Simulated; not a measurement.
Input and command of a calculation (plane waves; scalar-relativistic PAW potentials unless the input names others):

```yaml
crystal:
  lattice:
    - [0.0, 2.2277008358, 2.2277008358]
    - [2.2277008358, 0.0, 2.2277008358]
    - [2.2277008358, 2.2277008358, 0.0]
  atoms:
    - { symbol: Ga, position: [0.0, 0.0, 0.0] }
    - { symbol: "N", position: [0.25, 0.25, 0.25] }
basis:
  ecutwfc: 420
kpoints:
  mp_grid: { grid: [10, 10, 10] }
hamiltonian:
  xc: lda
scf:
  occupations: { method: gaussian, width: 0.02 }
  max_iter: 75
output:
  forces: true
  eigenvalues: true
  stress: true
total_charge: 10
```

```bash
dft run input.yaml --threads 4 --pin off --max-ram 8192MiB --backend cpu --events-out ev --progress --plain --runs-dir out
```

Abridged log:
```
Pseudopotentials: kind: paw
Pseudopotential: Ga, paw, valence charge 13, recommended cutoff 420 eV (normal)
Pseudopotential: N, paw, valence charge 5, recommended cutoff 420 eV (normal)
Functional definition: SPW92
Crystal: 2 atoms, lattice volume = 22.111 Å³
Basis set: ecut = 420 eV, 411 PW (Γ)
Bands: 8, of which v1, the nominal top of the filled ones, is band 4 counted from 1 (3 counted from 0)
Symmetry: 24 space group operations
Space group: F-43m (ITA 216), of the structure as read, at distance tolerance 2.8e-5 Å
k-points: 47 of 1000 (time reversal used)
Initial density: superposition of atomic densities (neutral atoms scaled as one to the charged cell's electrons: chi_scale 0, normalization atom), corrected by the library's trained network
Initial wavefunctions: pseudopotential atomic-orbital guess
Functional: x = slater, c = lda
SCF iter   1: F=—  HF=-4186.597428 eV  |F-HF|=—  |Δ(HF+E_count)|=         —  Δρ=1.17e0  dr2=1.80e2  ethr=1.77e-3  ⟨swp⟩=8.4  Hψ=4602  notcnv=0
SCF iter   2: F=—  HF=-4069.084376 eV  |F-HF|=—  |Δ(HF+E_count)|=    1.18e2  Δρ=5.70e-1  dr2=4.31e1  ethr=1.77e-3  ⟨swp⟩=6.3  Hψ=2100  notcnv=0  defer=14
SCF iter   3: F=—  HF=-4053.355802 eV  |F-HF|=—  |Δ(HF+E_count)|=    1.57e1  Δρ=6.99e-1  dr2=7.28e1  ethr=1.77e-3  ⟨swp⟩=4.2  Hψ=1605  notcnv=0  recentre
SCF iter   4: F=—  HF=-4054.178742 eV  |F-HF|=—  |Δ(HF+E_count)|=   8.23e-1  Δρ=3.44e-1  dr2=1.61e1  ethr=1.77e-3  ⟨swp⟩=6.1  Hψ=1838  notcnv=0  defer=4
SCF iter   5: F=—  HF=-4048.280925 eV  |F-HF|=—  |Δ(HF+E_count)|=    5.90e0  Δρ=9.35e-2  dr2=1.24e0  ethr=1.77e-3  ⟨swp⟩=3.7  Hψ=1326  notcnv=0
SCF iter   6: F=—  HF=-4049.113067 eV  |F-HF|=—  |Δ(HF+E_count)|=   8.32e-1  Δρ=3.39e-1  dr2=1.72e1  ethr=1.77e-3  ⟨swp⟩=3.0  Hψ=895  notcnv=0  defer=1  recentre
SCF iter   7: F=—  HF=-4048.246672 eV  |F-HF|=—  |Δ(HF+E_count)|=   8.66e-1  Δρ=1.15e-1  dr2=1.84e0  ethr=1.77e-3  ⟨swp⟩=2.0  Hψ=898  notcnv=0
SCF iter   8: F=—  HF=-4048.281438 eV  |F-HF|=—  |Δ(HF+E_count)|=   3.48e-2  Δρ=1.01e-1  dr2=1.47e0  ethr=1.77e-3  ⟨swp⟩=1.0  Hψ=384  notcnv=0
   ...
SCF iter  11: F=—  HF=-4048.060313 eV  |F-HF|=—  |Δ(HF+E_count)|=   7.52e-3  Δρ=3.39e-2  dr2=1.62e-1  ethr=1.77e-3  ⟨swp⟩=1.0  Hψ=392  notcnv=0
SCF iter  12: F=—  HF=-4048.045097 eV  |F-HF|=—  |Δ(HF+E_count)|=   1.52e-2  Δρ=2.02e-2  dr2=5.23e-2  ethr=1.77e-3  ⟨swp⟩=1.0  Hψ=376  notcnv=0
SCF iter  13: F=—  HF=-4048.037778 eV  |F-HF|=—  |Δ(HF+E_count)|=   7.32e-3  Δρ=9.76e-3  dr2=1.30e-2  ethr=6.53e-4  ⟨swp⟩=1.0  Hψ=376  notcnv=0
SCF iter  14: F=—  HF=-4048.035637 eV  |F-HF|=—  |Δ(HF+E_count)|=   2.14e-3  Δρ=2.53e-3  dr2=6.73e-4  ethr=1.62e-4  ⟨swp⟩=2.5  Hψ=552  notcnv=0  defer=5
SCF iter  15: F=—  HF=-4048.035490 eV  |F-HF|=—  |Δ(HF+E_count)|=   1.47e-4  Δρ=4.50e-4  dr2=1.70e-5  ethr=8.41e-6  ⟨swp⟩=1.3  Hψ=392  notcnv=0  defer=4
SCF iter  16: F=—  HF=-4048.035487 eV  |F-HF|=—  |Δ(HF+E_count)|=   3.57e-6  Δρ=1.09e-4  dr2=6.48e-7  ethr=2.12e-7  ⟨swp⟩=1.3  Hψ=394  notcnv=0  defer=1
SCF iter  17: F=—  HF=-4048.035487 eV  |F-HF|=—  |Δ(HF+E_count)|=   1.59e-7  Δρ=3.58e-5  dr2=5.65e-8  ethr=1.25e-9  ⟨swp⟩=7.9  Hψ=3797  notcnv=0
SCF iter  18: F=-4048.035487 eV  HF=-4048.035487 eV  |F-HF|=1.79e-9  |Δ(HF+E_count)|=   2.74e-8  Δρ=2.76e-6  dr2=6.65e-10  ethr=7.06e-10  ⟨swp⟩=3.0  Hψ=997  notcnv=0
SCF 1 converged in 18 iterations: F = -4048.035487 eV  dr2 = 6.65e-10
SCF converged after 18 iterations
Free energy (F): -4048.035487 eV
Harris-Foulkes:  -4048.035487 eV  (|F-HF|=1.79e-9)
Internal energy: -4048.010431 eV  (E = F + TS)
E sigma→0 (E₀):  -4048.022959 eV
Entropy (-TS):   -0.025056 eV (-12.528 meV/atom)
Fermi energy:    -22.712243 eV
--- Forces (eV/Å), atoms counted from 1 ---
  atom   1  Ga     0.00000000     0.00000000     0.00000000
  atom   2  N      0.00000000     0.00000000     0.00000000
--- Stress (GPa, compression-positive) ---
      112.906597       0.000000       0.000000
        0.000000     112.906597       0.000000
        0.000000       0.000000     112.906597
  P = ⅓ Tr σ = 112.9066 GPa (1129.066 kbar)
```

Q: What is wrong with this input?

A: The fault is a net charge on a solid that should be neutral, 10 electrons a cell too few, offset by a uniform background, so that energy and pressure hang on that convention (total_charge: not typed → 10, the first being the value of the sound run). Setting it back cures it. The run converged all the same, with a total energy on another zero, pressure 112.91 GPa (with the neutralising background of the charged cell), largest force 0.000 eV/Å, no gap on the mesh, so convergence alone doesn't show that an input is right. A reference run on usual settings, whose relaxation ended at this geometry, converged, and the end of its own relaxation has pressure 0.00 GPa, largest force 0.000 eV/Å, gap on the mesh 1.96 eV.

The run took 5.5 s on 4 threads of AMD EPYC (Zen 3) (shared host), peak memory 0.31 GiB.